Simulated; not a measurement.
# TiOs: further runs on the relaxed cell

The task here is to estimate one member of a computed series from the others.

Method: DFT PBEsol, scalar-relativistic, plane waves, PAW.

1 further run of the same task is left out (set aside as unsound or not needed).

**The system as given**

The structure is cubic, space group Pm-3m (No. 221). Conventional cell: a = 3.062 Å, b = 3.062 Å, c = 3.062 Å, α = 90.00°, β = 90.00°, γ = 90.00°. Ti (site symmetry m-3m) is surrounded by 8 Os at 2.65 Å. Around Os (site symmetry m-3m) lie 8 Ti at 2.65 Å.

Structure file:

```xyz
2
Lattice="3.0621 0.0000 0.0000 0.0000 3.0621 0.0000 0.0000 0.0000 3.0621" Properties=species:S:1:pos:R:3 pbc="T T T"
Ti    1.5310    1.5310    1.5310
Os    0.0000    0.0000    0.0000
```

This cell was relaxed beforehand with the same method: volume 14.36 Å³/atom, gap on the mesh none (metal).

The first run:

Input file input.yaml:

```yaml
crystal:
  lattice:
    - [3.0620687102, 0.0, 0.0]
    - [0.0, 3.0620687102, 0.0]
    - [0.0, 0.0, 3.0620687102]
  atoms:
    - { symbol: Ti, position: [0.5, 0.5, 0.5] }
    - { symbol: Os, position: [0.0, 0.0, 0.0] }
basis:
  ecutwfc: 420
kpoints:
  mp_grid: { grid: [14, 14, 14] }
  band_path:
    path:
      - [[0.0, 0.0, 0.0], [0.0, 0.5, 0.0], [0.5, 0.5, 0.0], [0.0, 0.0, 0.0], [0.5, 0.5, 0.5], [0.0, 0.5, 0.0]]
      - [[0.5, 0.5, 0.5], [0.5, 0.5, 0.0]]
    npoints: 14
hamiltonian:
  xc: pbesol
scf:
  occupations: { method: gaussian, width: 0.1 }
  n_extra_bands: 6
output:
  forces: true
  stress: true
  eigenvalues: true
  populations: true
  dos: { projected: true, de: 0.02, nscf_kmesh: { grid: [21, 21, 21] } }
  bader: true
  write_density: true
  write_potential: true
  elf: true
  volumetric_format: npy
```

Command:

```sh
> dft run input.yaml --threads 1 --pin off --max-ram 2560MiB --backend cpu --events-out ev --progress --plain --runs-dir out
```

Steps of the session up to this table: Bands, states and charges; The cell as listed, for comparison; The cell scaled to 0.97 of its volume; Point at V/V0 = 1.03; The cell scaled to 0.94 of its volume; Point at V/V0 = 1.06; The cell scaled to 0.91 of its volume; Point at V/V0 = 1.10; Point at V/V0 = 0.88.

One table of the session follows, with a row left open; its other results are not shown here.

It belongs to the step «Energy against volume». 

```
volume (Å³/atom)  energy above the lowest point (meV/atom)  pressure (GPa)
          12.633                                     214.6           44.44
          13.063                                     114.2           30.63
          13.494                                      48.1           18.81
          13.925                                         ?               ?
          14.355                                       0.0            0.00
          14.786                                      10.2           -7.39
          15.217                                      38.7          -13.71
          15.791                                     100.8          -20.69
```

Estimate the missing values for volume (Å³/atom) = 13.925.

Worked estimate for «energy above the lowest point (meV/atom)». A straight line through the neighbours (13.494, 48.1) and (14.355, 0.0) gives 48.1 + (0.0 − 48.1) × (13.925 − 13.494) / (14.355 − 13.494) = 24.0; a parabola fitted to 4 rows on both sides gives 11.3.

The run gave: energy above the lowest point (meV/atom): 11.4; pressure (GPa): 8.67. In «energy above the lowest point (meV/atom)» the line misses by +12.6 and the parabola by -0.1.

To keep in mind: The projections leave out shells that the potentials don't hold, such as empty d states.

Wall times with 2 atoms in the input, where recorded: PBEsol single point (9 runs), 3.2 to 23 s each on one thread of Arm Neoverse V1; PBEsol cell relaxation, 20 s on one thread of Intel Xeon Platinum 8259CL (Skylake/Cascade Lake). This isn't a like-for-like benchmark. The hosts were shared, so the times are rough. The program was a development build.
